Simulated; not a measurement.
²⁷Al nuclear quadrupole resonance in Al12W

Cell: a computed structure from the Materials Project (it need not be an observed phase).

```cif
data_Al12W
_symmetry_space_group_name_H-M 'Im-3'
_symmetry_Int_Tables_number 204
_cell_length_a 7.5309
_cell_length_b 7.5309
_cell_length_c 7.5309
_cell_angle_alpha 90.000
_cell_angle_beta 90.000
_cell_angle_gamma 90.000
loop_
_atom_site_label
_atom_site_type_symbol
_atom_site_symmetry_multiplicity
_atom_site_Wyckoff_symbol
_atom_site_fract_x
_atom_site_fract_y
_atom_site_fract_z
Al Al 24 g 0.1869 0.3076 0.0000
W W 2 a 0.0000 0.0000 0.0000
```

One atom of each set is listed; the run and its k-mesh use a cell of 13 atoms with edges of 6.52, 6.52, 6.52 Å.

Computed with an electronic-structure code: DFT, PBE, plane waves and PAW (field gradients read without the response of the frozen cores, which leaves them typically 4 to 6 % off), with spin–orbit coupling, 420 eV cutoff, Γ-centred 6×6×6 k-points, Fermi–Dirac smearing 0.05 eV.

²⁷Al: I = 5/2, Q = 146.6 mb (year-2017 value). Static lattice, zero field.

Q: At which frequencies do the ²⁷Al NQR lines lie?

A: For I = 5/2 and η = 0 the lines are 3|C_Q|/20 and twice that; η pulls their ratio below 2.

```
site  atoms  V_zz (10²¹ V/m²)  C_Q (MHz)     η  line frequencies (MHz)
  Al     12             -1.99      -7.07  0.53              1.34, 2.02
```

The run finds no gap above 0.1 eV (a metal, or nearly one), so the gradients can move by 10 % or more with the k-mesh.

Run time: the run behind this (13 atoms in its input) took 23 s (wall time) on one thread of AMD EPYC 9R45 (Zen 5), with a peak memory of 1 GiB. Command: `dft run input.yaml --threads 1 --pin off --max-ram 3072MiB --backend cpu --events-out ev --progress --plain --runs-dir out`. The host was shared with other jobs. The program was a development build.
